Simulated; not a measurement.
Input file:

```yaml
crystal:
  lattice:
    - [2.729308669, 0.0, 0.0]
    - [-1.3646543344, 2.3636506421, 0.0]
    - [0.0, 0.0, 4.8225665311]
  atoms:
    - { symbol: H, position: [0.33333333, 0.66666667, 0.7516656657] }
    - { symbol: H, position: [0.66666667, 0.33333333, 0.2483343343] }
    - { symbol: C, position: [0.33333333, 0.66666667, 0.5096205967] }
    - { symbol: C, position: [0.66666667, 0.33333333, 0.4903794033] }
basis:
  ecutwfc: 420
kpoints:
  mp_grid: { grid: [12, 12, 6] }
hamiltonian:
  xc: pbe
scf:
  occupations: { method: gaussian, width: 0.02 }
output:
  forces: true
  stress: true
  eigenvalues: true
```

Command:
```bash
dft run input.yaml --threads 1 --pin off --max-ram 1331MiB --backend cpu --events-out ev --progress --plain --runs-dir out
```

Computed with an electronic-structure code, DFT PBE, scalar-relativistic, plane waves, PAW.

Abridged output (iterations and final results):

```
SCF iter   1: F=—  HF=-532.015821 eV  |F-HF|=—  |Δ(HF+E_count)|=         —  Δρ=6.73e-3  dr2=2.60e-2  ethr=1.77e-3  ⟨swp⟩=5.2  Hψ=5767  notcnv=0
SCF iter   2: F=—  HF=-532.016616 eV  |F-HF|=—  |Δ(HF+E_count)|=   7.94e-4  Δρ=3.95e-3  dr2=3.87e-3  ethr=2.60e-4  ⟨swp⟩=2.0  Hψ=2082  notcnv=0
SCF iter   3: F=—  HF=-532.019223 eV  |F-HF|=—  |Δ(HF+E_count)|=   2.61e-3  Δρ=9.32e-4  dr2=4.79e-4  ethr=3.87e-5  ⟨swp⟩=3.1  Hψ=1660  notcnv=0
SCF iter   4: F=—  HF=-532.019653 eV  |F-HF|=—  |Δ(HF+E_count)|=   4.30e-4  Δρ=2.51e-4  dr2=1.19e-5  ethr=4.79e-6  ⟨swp⟩=2.1  Hψ=1588  notcnv=0
SCF iter   5: F=—  HF=-532.019691 eV  |F-HF|=—  |Δ(HF+E_count)|=   3.84e-5  Δρ=2.40e-5  dr2=7.31e-8  ethr=1.19e-7  ⟨swp⟩=2.3  Hψ=1547  notcnv=0
SCF iter   6: F=-532.019691 eV  HF=-532.019691 eV  |F-HF|=3.95e-9  |Δ(HF+E_count)|=   2.72e-7  Δρ=2.94e-6  dr2=2.01e-9  ethr=7.31e-10  ⟨swp⟩=2.8  Hψ=3399  notcnv=0
the search or the solves at the SCF's close seem to have found levels that the self-consistency loop had missed (the run counts 1). By its estimate they hold under 1e-12 electrons; where the run keeps them, the occupations were computed again with them
SCF 1 converged in 6 iterations: F = -532.019691 eV  dr2 = 2.01e-9
SCF converged after 6 iterations
Free energy (F): -532.019691 eV
Harris-Foulkes:  -532.019691 eV  (|F-HF|=3.95e-9)
Internal energy: -532.019691 eV  (E = F + TS)
E sigma→0 (E₀):  -532.019691 eV
Fermi energy:    4.896034 eV
--- Per-component energies (eV) ---
  E_band       = -46.709831
  E_kinetic    = 204.898899
  E_local      = -493.550521  (includes V_loc(G=0)·N_el)
  E_nonlocal   = 55.443980
  E_hartree    = 170.612713
  E_xc         = -112.853231
  E_vxc        = -140.697686  (∫ρ·V_xc dr)
  E_paw        = -199.003521  (= ΣΔE_a)
  E_vpaw       = -14.027295  (= ΣTr[D̂ρ^β])
  E_aug_tail   = -0.002653  (compensation charges beyond the density's cutoff)
  E_ewald      = -157.565357
  E_smearing   =  0.000000  (= −TS)
--- Forces (eV/Å), atoms counted from 1 ---
  atom   1  H      0.00000000     0.00000000    -0.12696797
  atom   2  H      0.00000000     0.00000000     0.12696797
  atom   3  C      0.00000000     0.00000000     8.36818272
  atom   4  C      0.00000000     0.00000000    -8.36818272
--- Stress (GPa, compression-positive) ---
      -20.567478       0.000000       0.000000
        0.000000     -20.567478       0.000000
        0.000000       0.000000       2.915299
  P = ⅓ Tr σ = -12.7399 GPa (-127.399 kbar)
--- Band table (eV; the first three rows and the last of 100) ---
  k-point 0: bands = ["-14.8657", "-6.2285", "0.2444", "0.2444", "1.3129", "7.7598", "8.6229", "9.6529", "9.6529"]
  k-point 1: bands = ["-14.8574", "-6.3308", "0.2443", "0.2443", "1.7142", "7.6760", "8.3842", "9.6535", "9.6535"]
  k-point 2: bands = ["-14.8405", "-6.5208", "0.2455", "0.2455", "2.6981", "7.0634", "8.0697", "9.6570", "9.6570"]
  k-point 99: bands = ["-9.3671", "-9.3671", "-5.3313", "-0.9530", "-0.9530", "10.6822", "11.4559", "11.4559", "13.9532"]
```

The calculation finished and met its thresholds.

The cell holds layers, and where no dispersion correction was added their binding is poorly described.

The PBE single point behind this (4 atoms in its input) took 2.6 s (wall time) on one thread (processor not recorded). The program was a development build.
